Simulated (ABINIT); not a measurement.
# TiSeS (P3m1) in ABINIT: single point with PBEsol

Aim: the single point of TiSeS with PBEsol.

All numbers are computed with ABINIT 10.8.3 (patched build); they aren't measurements. Logs are shortened: lines on timing, memory, paths and dates and some standing lists are left out, and cuts for length are marked. The log counts tension as positive stress, the text compression.

### 1 The structure

It takes space group P3m1 (No. 156, trigonal). The conventional cell has a = 3.488 Å, b = 3.488 Å, c = 6.182 Å, α = 90.00°, β = 90.00°, γ = 120.00°. Around Se (site symmetry 3m) lie 3 Ti at 2.57 Å. Ti (site symmetry 3m) has 3 S at 2.41 Å and 3 Se at 2.57 Å as nearest neighbours. Around S (site symmetry 3m) lie 3 Ti at 2.41 Å.

The cell comes from a database or a generator and needn't be the stable form of this composition.

### 2 Single point, PBEsol

run.abi reads:

```
# Pseudopotentials
pp_dirpath "./"
pseudos "Se.upf, Ti.upf, S.upf"

# Structure
acell 3.4882679803 3.4882679802 6.18189375 Angstrom
rprim
     1.0000000000     0.0000000000     0.0000000000
    -0.5000000000     0.8660254038     0.0000000000
     0.0000000000     0.0000000000     1.0000000000
ntypat 3
znucl 34 22 16
natom 3
typat 1 2 3
xred
     0.6666666667     0.3333333333     0.2432106800
     0.3333333333     0.6666666667     0.9859768000
     0.0000000000     0.0000000000     0.7708135100

# Plane-wave basis
ecut 43.0

# k points
kptopt 1
ngkpt 7 7 4
nshiftk 1
shiftk 0.0 0.0 0.0

# Exchange and correlation
ixc -116133

# Bands and occupations
nband 21
occopt 3
tsmear 0.05 eV

# SCF cycle
nstep 100
tolvrs 1.0e-10

# Output
iomode 3
prtwf 0
prtden 0
prteig 0
prtebands 0
prtvol 2
```

Potentials or basis: PseudoDojo NC SR PBEsol v0.4.1 standard.

Command:

```
abinit run.abi > log 2>&1
```

run.abo:

```text
.Version 10.8.3 of ABINIT
 Symmetries : space group P3 m 1 (#156); Bravais hP (primitive hexag.)
================================================================================
 Values of the parameters that define the memory need of the present run
     intxc =       0    ionmov =       0      iscf =       7    lmnmax =       6
     lnmax =       6     mgfft =      72  mpssoang =       3    mqgrid =    3449
     natom =       3  nloc_mem =       1    nspden =       1   nspinor =       1
    nsppol =       1      nsym =       6    n1xccc =    2501    ntypat =       3
    occopt =       3   xclevel =       2
       mpw =        5940          nfft =      115200          nkpt =          28
================================================================================
================================================================================

--------------------------------------------------------------------------------
------------- Echo of variables that govern the present computation ------------
--------------------------------------------------------------------------------
 -outvars: echo values of preprocessed input variables --------
            acell      6.5918711365E+00  6.5918711364E+00  1.1682086127E+01 Bohr
              amu      7.89600000E+01  4.78800000E+01  3.20660000E+01
             ecut      4.30000000E+01 Hartree
              ixc     -116133
         kptrlatt        7    0    0      0    7    0      0    0    4
          kptrlen      4.61430980E+01
            natom           3
            nband          21
            ngfft          40      40      72
             nkpt          28
            nstep         100
             nsym           6
           ntypat           3
           occopt           3
           prtden           0
        prtebands           0
           prteig           0
           prtvol           2
            prtwf           0
            rprim      1.0000000000E+00  0.0000000000E+00  0.0000000000E+00
                      -5.0000000000E-01  8.6602540380E-01  0.0000000000E+00
                       0.0000000000E+00  0.0000000000E+00  1.0000000000E+00
          spgroup         156
           tolvrs      1.00000000E-10
           tsmear      1.83746611E-03 Hartree
            typat      1  2  3
           xangst      1.7441339903E+00  1.0069762286E+00  1.5035025826E+00
                       2.0774650480E-10  2.0139524573E+00  6.0952038176E+00
                       1.7441341344E-10 -1.0069763120E-10  4.7650872199E+00
            xcart      3.2959355686E+00  1.9029092874E+00  2.8412081108E+00
                       3.9258399769E-10  3.8058185749E+00  1.1518265897E+01
                       3.2959358409E-10 -1.9029094450E-10  9.0047098116E+00
             xred      6.6666666670E-01  3.3333333330E-01  2.4321068000E-01
                       3.3333333337E-01  6.6666666663E-01  9.8597680000E-01
                       3.3333336091E-11 -3.3333336091E-11  7.7081351000E-01
            znucl       34.00000   22.00000   16.00000

================================================================================

 chkinp: Checking input parameters for consistency.

================================================================================
== DATASET  1 ==================================================================

--- !DatasetInfo
iteration_state: {dtset: 1, }
dimensions: {natom: 3, nkpt: 28, mband: 21, nsppol: 1, nspinor: 1, nspden: 1, mpw: 5940, }
cutoff_energies: {ecut:  43.0, pawecutdg:  -1.0, }
electrons: {nelect:   3.40000000E+01, charge:   0.00000000E+00, occopt:   3.00000000E+00, tsmear:   1.83746611E-03, }
meta: {optdriver: 0, ionmov: 0, optcell: 0, iscf: 7, paral_kgb: 0, }
...

 Real(R)+Recip(G) space primitive vectors, cartesian coordinates (Bohr,Bohr^-1):
 R(1)=  6.5918711  0.0000000  0.0000000  G(1)=  0.1517020  0.0875852  0.0000000
 R(2)= -3.2959356  5.7087279  0.0000000  G(2)=  0.0000000  0.1751704  0.0000000
 R(3)=  0.0000000  0.0000000 11.6820861  G(3)=  0.0000000  0.0000000  0.0856011
 Unit cell volume ucvol=  4.3961090E+02 bohr^3
 Angles (23,13,12)=  9.00000000E+01  9.00000000E+01  1.20000000E+02 degrees

 getcut: wavevector=  0.0000  0.0000  0.0000  ngfft=  40  40  72
         ecut(hartree)=     43.000   => boxcut(ratio)=   2.05566

--- Pseudopotential description ------------------------------------------------
- pspini: atom type   1  psp file is ./Se.upf
12 -116133 2 -1 1198                          pspcod,pspxc,lmax,lloc,mmax
     nproj     2     2     2

- pspini: atom type   2  psp file is ./Ti.upf
12 -116133 2 -1 1586                          pspcod,pspxc,lmax,lloc,mmax
     nproj     2     2     2

- pspini: atom type   3  psp file is ./S.upf
12 -116133 2 -1 1146                          pspcod,pspxc,lmax,lloc,mmax
     nproj     2     2     2

[... 82 lines left out ...]
   0.1429  0.0000  0.0000    1  2.59840E-04 kpt; spin; max resid(k); each band:
  4.32E-16 8.79E-19 9.16E-19 1.97E-17 2.08E-17 3.77E-17 1.82E-16 5.84E-16
  1.40E-16 2.98E-16 3.75E-16 5.96E-16 1.22E-15 1.35E-15 6.08E-14 5.84E-12
  1.40E-13 9.81E-10 3.57E-09 4.40E-08 2.60E-04
   0.2857  0.0000  0.0000    1  3.23640E-05 kpt; spin; max resid(k); each band:
  4.29E-16 8.18E-19 9.12E-19 1.64E-17 1.87E-17 3.95E-17 1.87E-16 1.25E-16
  6.16E-16 3.18E-16 3.66E-16 5.95E-16 7.71E-16 4.83E-16 3.52E-15 4.18E-15
  1.34E-14 1.03E-10 1.07E-08 9.21E-09 3.24E-05
   0.4286  0.0000  0.0000    1  4.58689E-05 kpt; spin; max resid(k); each band:
  4.28E-16 7.90E-19 9.37E-19 1.47E-17 2.03E-17 3.95E-17 1.94E-16 1.55E-16
  6.18E-16 3.66E-16 3.57E-16 3.96E-16 6.85E-16 1.71E-15 5.80E-16 1.27E-15
  1.10E-15 5.71E-11 1.03E-07 5.88E-08 4.59E-05
   0.1429  0.1429  0.0000    1  9.26757E-04 kpt; spin; max resid(k); each band:
[... 80 lines left out ...]
  4.33E-16 8.42E-19 9.18E-19 1.85E-17 1.93E-17 3.81E-17 1.51E-16 1.96E-16
  5.90E-16 3.10E-16 3.84E-16 9.42E-16 1.55E-15 7.30E-15 4.92E-14 5.36E-13
  1.69E-14 4.58E-08 3.94E-07 1.53E-05 2.77E-05
   0.2857  0.1429  0.5000    1  2.56331E-04 kpt; spin; max resid(k); each band:
  4.31E-16 8.05E-19 9.08E-19 1.62E-17 1.80E-17 3.98E-17 1.64E-16 1.77E-16
  6.22E-16 3.58E-16 3.78E-16 7.21E-16 1.05E-15 1.24E-14 1.34E-15 2.90E-15
  7.42E-15 1.82E-10 3.48E-08 1.83E-07 2.56E-04
   0.4286  0.1429  0.5000    1  2.71468E-06 kpt; spin; max resid(k); each band:
  4.27E-16 8.06E-19 9.09E-19 1.62E-17 1.77E-17 3.97E-17 1.68E-16 1.80E-16
  6.26E-16 4.03E-16 3.40E-16 3.46E-16 9.77E-16 2.57E-15 5.27E-16 9.20E-16
  3.91E-15 1.19E-10 2.50E-08 9.81E-09 2.71E-06
   0.2857  0.2857  0.5000    1  2.78473E-05 kpt; spin; max resid(k); each band:
  4.31E-16 8.20E-19 8.71E-19 1.65E-17 1.58E-17 4.01E-17 1.57E-16 1.76E-16
  6.34E-16 5.00E-16 2.24E-16 1.05E-15 4.23E-16 1.50E-15 2.22E-16 1.23E-14
  5.60E-16 2.72E-09 2.23E-09 4.56E-08 2.78E-05
 reduced coordinates (array xred) for    3 atoms
       0.666666666700      0.333333333300      0.243210680000
       0.333333333367      0.666666666633      0.985976800000
       0.000000000033     -0.000000000033      0.770813510000
 rms dE/dt=  1.5161E-02; max dE/dt=  3.6713E-02; dE/dt below (all hartree)
    1      -0.000000000000      0.000000000000     -0.013523867708
    2       0.000000000000      0.000000000000      0.036713021536
    3       0.000000000000     -0.000000000000     -0.023195196386

 cartesian coordinates (angstrom) at end:
    1      1.74413399034108     1.00697622860441     1.50350258262525
    2      0.00000000020775     2.01395245730951     6.09520381756500
    3      0.00000000017441    -0.00000000010070     4.76508721988456

 cartesian forces (hartree/bohr) at end:
    1      0.00000000000000    -0.00000000000000     0.00115748620368
    2     -0.00000000000000     0.00000000000000    -0.00314284925855
    3     -0.00000000000000     0.00000000000000     0.00198536305487
 frms,max,avg= 1.2978162E-03 3.1428493E-03   0.000E+00  0.000E+00  1.724E-07 h/b

 cartesian forces (eV/Angstrom) at end:
    1      0.00000000000000    -0.00000000000000     0.05952033370892
    2     -0.00000000000000     0.00000000000000    -0.16161180675044
    3     -0.00000000000000     0.00000000000000     0.10209147304152
 frms,max,avg= 6.6736393E-02 1.6161181E-01   0.000E+00  0.000E+00  8.866E-06 e/A
 length scales=  6.591871136540  6.591871136352 11.682086126961 bohr
              =  3.488267980300  3.488267980200  6.181893750000 angstroms
 Fermi (or HOMO) energy (hartree) =   0.17833   Average Vxc (hartree)=  -0.37398
 Eigenvalues (hartree) for nkpt=  28  k points:
 kpt#   1, nband= 21, wtk=  0.00510, kpt=  0.0000  0.0000  0.0000 (reduced coord)
  -1.93294   -1.56041   -1.56041   -1.55891   -1.55891   -1.55820   -1.06338   -1.06261
  -1.06261   -0.32983   -0.27953   -0.01158    0.07545    0.07545    0.16011    0.18876
   0.18876    0.19211    0.19211    0.21005    0.30629
      occupation numbers for kpt#   1
   2.00000    2.00000    2.00000    2.00000    2.00000    2.00000    2.00000    2.00000
   2.00000    2.00000    2.00000    2.00000    2.00000    2.00000    1.99990    0.00683
   0.00683    0.00111    0.00111    0.00000    0.00000
 kpt#   2, nband= 21, wtk=  0.03061, kpt=  0.1429  0.0000  0.0000 (reduced coord)
  -1.93287   -1.56041   -1.56039   -1.55891   -1.55891   -1.55819   -1.06337   -1.06322
  -1.06278   -0.32164   -0.27707   -0.00134    0.05869    0.07768    0.12844    0.15752
   0.16312    0.19703    0.21938    0.22241    0.29152
      occupation numbers for kpt#   2
   2.00000    2.00000    2.00000    2.00000    2.00000    2.00000    2.00000    2.00000
   2.00000    2.00000    2.00000    2.00000    2.00000    2.00000    2.00000    1.99998
   1.99949    0.00008    0.00000    0.00000    0.00000
 kpt#   3, nband= 21, wtk=  0.03061, kpt=  0.2857  0.0000  0.0000 (reduced coord)
[... 192 lines left out ...]
  -1.93259   -1.56039   -1.56034   -1.55893   -1.55891   -1.55816   -1.06627   -1.06397
  -1.06253   -0.27239   -0.26631   -0.00923    0.01801    0.06707    0.07537    0.10396
   0.11425    0.19378    0.22944    0.23503    0.28779
      occupation numbers for kpt#  27
   2.00000    2.00000    2.00000    2.00000    2.00000    2.00000    2.00000    2.00000
   2.00000    2.00000    2.00000    2.00000    2.00000    2.00000    2.00000    2.00000
   2.00000    0.00044    0.00000    0.00000    0.00000
 kpt#  28, nband= 21, wtk=  0.03061, kpt=  0.2857  0.2857  0.5000 (reduced coord)
  -1.93258   -1.56037   -1.56035   -1.55893   -1.55891   -1.55816   -1.06573   -1.06471
  -1.06250   -0.26887   -0.26675    0.01044    0.01821    0.04662    0.07140    0.09508
   0.10056    0.21186    0.22290    0.23189    0.28667
      occupation numbers for kpt#  28
   2.00000    2.00000    2.00000    2.00000    2.00000    2.00000    2.00000    2.00000
   2.00000    2.00000    2.00000    2.00000    2.00000    2.00000    2.00000    2.00000
   2.00000    0.00000    0.00000    0.00000    0.00000
 Total charge density [el/Bohr^3]
)     Maximum=    2.4436E+00  at reduced coord.    0.7000    0.3000    0.2917
)Next maximum=    2.4436E+00  at reduced coord.    0.7000    0.4000    0.2917
)     Minimum=    1.5304E-03  at reduced coord.    0.3250    0.6500    0.5139
)Next minimum=    1.5304E-03  at reduced coord.    0.3250    0.6750    0.5139
   Integrated=    3.4000E+01

--- !EnergyTerms
iteration_state     : {dtset: 1, }
comment             : Components of total free energy in Hartree
kinetic             :  1.05397203558016E+02
hartree             :  6.51265743344982E+01
xc                  : -3.57400068422597E+01
Ewald energy        : -9.82947367084155E+01
psp_core            :  4.07326504196147E+00
local_psp           : -1.81707352247257E+02
non_local_psp       : -5.04184498013808E+01
internal            : -1.91563502664837E+02
'-kT*entropy'       : -2.54855071622207E-04
total_energy        : -1.91563757519909E+02
total_energy_eV     : -5.21271539660569E+03
band_energy         : -2.60974964956250E+01
...

 Cartesian components of stress tensor (hartree/bohr^3)
  sigma(1 1)=  1.26087570E-04  sigma(3 2)=  0.00000000E+00
  sigma(2 2)=  1.26087570E-04  sigma(3 1)=  0.00000000E+00
  sigma(3 3)=  3.33874860E-05  sigma(2 1)= -1.55444399E-13

-Cartesian components of stress tensor (GPa)         [Pressure= -2.8005E+00 GPa]
- sigma(1 1)=  3.70962437E+00  sigma(3 2)=  0.00000000E+00
- sigma(2 2)=  3.70962438E+00  sigma(3 1)=  0.00000000E+00
- sigma(3 3)=  9.82293750E-01  sigma(2 1)= -4.57333210E-09

== END DATASET(S) ==============================================================
================================================================================

 -outvars: echo values of variables after computation  --------
            acell      6.5918711365E+00  6.5918711364E+00  1.1682086127E+01 Bohr
           etotal     -1.9156375752E+02
            fcart      2.6551177333E-28 -4.5987988143E-28  1.1574862037E-03
                      -6.1271947692E-29  1.0612612648E-28 -3.1428492585E-03
                      -2.0423982564E-28  3.5375375495E-28  1.9853630549E-03
            rprim      1.0000000000E+00  0.0000000000E+00  0.0000000000E+00
                      -5.0000000000E-01  8.6602540380E-01  0.0000000000E+00
                       0.0000000000E+00  0.0000000000E+00  1.0000000000E+00
           strten      1.2608756965E-04  1.2608756985E-04  3.3387485953E-05
                       0.0000000000E+00  0.0000000000E+00 -1.5544439866E-13
           xangst      1.7441339903E+00  1.0069762286E+00  1.5035025826E+00
                       2.0774650480E-10  2.0139524573E+00  6.0952038176E+00
                       1.7441341344E-10 -1.0069763120E-10  4.7650872199E+00
             xred      6.6666666670E-01  3.3333333330E-01  2.4321068000E-01
                       3.3333333337E-01  6.6666666663E-01  9.8597680000E-01
                       3.3333336091E-11 -3.3333336091E-11  7.7081351000E-01
 Calculation completed.
```

Wall time 3.3 min (1 thread of AMD EPYC 7R43 (Zen 3), shared host); peak memory 0.14 GiB.

Results:

* Free energy: -5212.7154 eV
* Pressure: -2.8 GPa
* Largest force: 0.162 eV/Å
* Band gap on the k mesh: none (metal or under the smearing width)
* Valence electrons inside the program's atomic spheres: Se 13.24; Ti 9.44; S 3.91

Forces in eV/Å, atoms in the order of the input:
```
Se   0.000  0.000  0.060
Ti   0.000  0.000 -0.162
S    0.000  0.000  0.102
```

Stress tensor (GPa, compression positive):
```
-3.71  0.00  0.00
 0.00 -3.71  0.00
 0.00  0.00 -0.98
```

Levels at points of the mesh, in eV from the Fermi level:
```
           k point  band 14  band 15  band 16  band 17  band 18  band 19  band 20  band 21
(0.00, 0.00, 0.00)    -2.80    -0.50     0.28     0.28     0.37     0.37     0.86     3.48
(0.00, 0.00, 0.50)    -2.78    -2.31     0.19     0.19     0.37     0.37     1.26     3.64
```

Caveat: this functional lacks dispersion, which binds the layers, so the pressure and a relaxed spacing across them are unreliable.
